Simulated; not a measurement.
# NbH2: competing structures

Level of theory: DFT PBE, scalar-relativistic, plane waves, PAW. Settings: cutoff 420 eV, Γ-centred meshes spaced at most about 0.3 Å⁻¹, and about 0.25 Å⁻¹ or finer for metals (2π included), Gaussian smearing. No spin polarisation.

The zero of energy is the elements' standard structures at the same level (H₂ as a molecule); no fitted shifts are applied.

These are static total energies at zero pressure. Only the structures computed here compete, so a lower one can exist. No dispersion correction is applied, so the spacing and binding between layers, chains or molecules are poorly described (R3m), and this can change margins and order among such cells. With hydrogen, zero-point motion can shift formation energies by some tens of meV/atom.

Invented guesses and database cells were relaxed alike, and ends that match in structure were merged. ΔE counts from the first row. Coordination counts H atoms around Nb (those within 1.25 times the shortest such distance or 1.15 times the sum of covalent radii, 1.27 where that leaves under three; a plus sign parts nearer from farther groups). The ends were matched against large subsets of the Crystallography Open Database and the Materials Project, so a missing match doesn't prove that a structure is unreported.

```tsv
#	reached from	type and space group	atoms	Å³/atom	coordination	ΔE (meV/atom)	gap on mesh (eV)	in databases
1	a cell as deposited in COD	fluorite, Fm-3m (No. 225)	3	7.9	Nb 8	0	0.00	COD
2	KHg2 type (Imma)	Imma (No. 74)	6	9.1	Nb 4+4	407	0.00	no match
3	3R molybdenite type (R3m)	3R molybdenite, R3m (No. 160)	3	12.6	Nb 6	436	0.00	no match
4	random cell	Cmmm (No. 65)	3	8.7	Nb 2+4	800	0.00	no match
```

The lowest: Space group Fm-3m (No. 225), cubic, a = 4.560 Å. Around Nb lie 8 H at 1.97 Å; H is surrounded by 4 Nb at 1.97 Å and 6 H at 2.28 Å. Its energy over the elements is −0.24 eV/atom. It is a structure that the Crystallography Open Database (COD) lists.

```
Nb H
1.0
     0.00000    2.27999    2.27999
     2.27999    0.00000    2.27999
     2.27999    2.27999    0.00000
Nb H
1 2
Direct
  0.00000 0.00000 0.00000
  0.25000 0.25000 0.25000
  0.75000 0.75000 0.75000
```

The second: Space group Imma (No. 74), orthorhombic, a = 2.750 Å, b = 5.007 Å, c = 7.908 Å. Nb has 4 H at 2.00 Å, 4 H at 2.40 Å, 2 H at 2.72 Å and 4 Nb at 2.75–2.77 Å; H is surrounded by 2 Nb at 2.00 Å, 1 H at 2.07 Å, 3 H at 2.24–2.35 Å and 2 Nb at 2.40 Å. Counting H atoms around Nb, the first has Nb 8 and the second has Nb 4+4. Cells relaxed within their symmetry can be saddle points.

```
Nb H
1.0
    -1.37497    2.50353    3.95378
     1.37497   -2.50353    3.95378
     1.37497    2.50353   -3.95378
Nb H
2 4
Cartesian
  1.3750 1.2518 -0.5880
  0.0000 1.2518 4.5417
  0.0000 0.1296 1.0260
  0.0000 2.3739 1.0260
  1.3750 0.1296 2.9278
  1.3750 2.3739 2.9278
```

Some types were kept out of the candidates beforehand, so the set may lack a known form.
